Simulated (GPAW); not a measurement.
Crystal: Cu.

```
CELL_PARAMETERS angstrom
2.53410 0.00000 0.00000
-1.26705 2.19459 0.00000
0.00000 0.00000 4.11257
ATOMIC_POSITIONS crystal
Cu 0.66667 0.33333 0.75000
Cu 0.33333 0.66667 0.25000
```

This isn't the form of Cu at room conditions, which is fcc.

```yaml
Program: GPAW 26.7.0
Task: relaxation of cell and atoms
Functional: PBEsol
Dispersion: D4
Potentials_or_basis: PAW data sets generated in the run's folder for this functional
Cutoff: 600 eV
Basis: pw
k_mesh: 10 × 10 × 6
Occupations: fermi-dirac, width 0.05 eV
Spin: no spin polarisation
```

At the start: pressure -3.5 GPa; volume 11.44 Å³/atom.

Where does the relaxation end?

Over 3 steps the energy falls by 2.3 meV/atom and the volume is 11.19 Å³/atom (-2.1 %); space group P6_3/mmc (No. 194, to 0.05 Å).

The path:
```tsv
step	energy change (eV)	largest force (eV/Å)	pressure (GPa)	volume (Å³)
1	0.0000	0.0000	-3.53	22.87
2	-0.0022	0.0000	-2.66	22.75
3	-0.0047	0.0000	0.10	22.38
```

Final structure:
```
Cu
1.0
     2.51609    0.00000    0.00000
    -1.25804    2.17900    0.00000
     0.00000    0.00000    4.08217
Cu
2
Direct
  0.66667 0.33333 0.75000
  0.33333 0.66667 0.25000
```

Caveat: with this Cu data set, volumes or pressures lay over 1.5 % or 2 GPa off other programs in two to four cells of ten; the real-space grid changes only in steps as the cell moves; pairwise dispersion overbinds metals, which lowers pressure and volume.

Time and hardware: the PBEsol+D4 cell relaxation behind this (2 atoms in its input) needed 56 s (wall time) on one thread of Arm Neoverse V2. The host was shared with other jobs, which can slow a run.
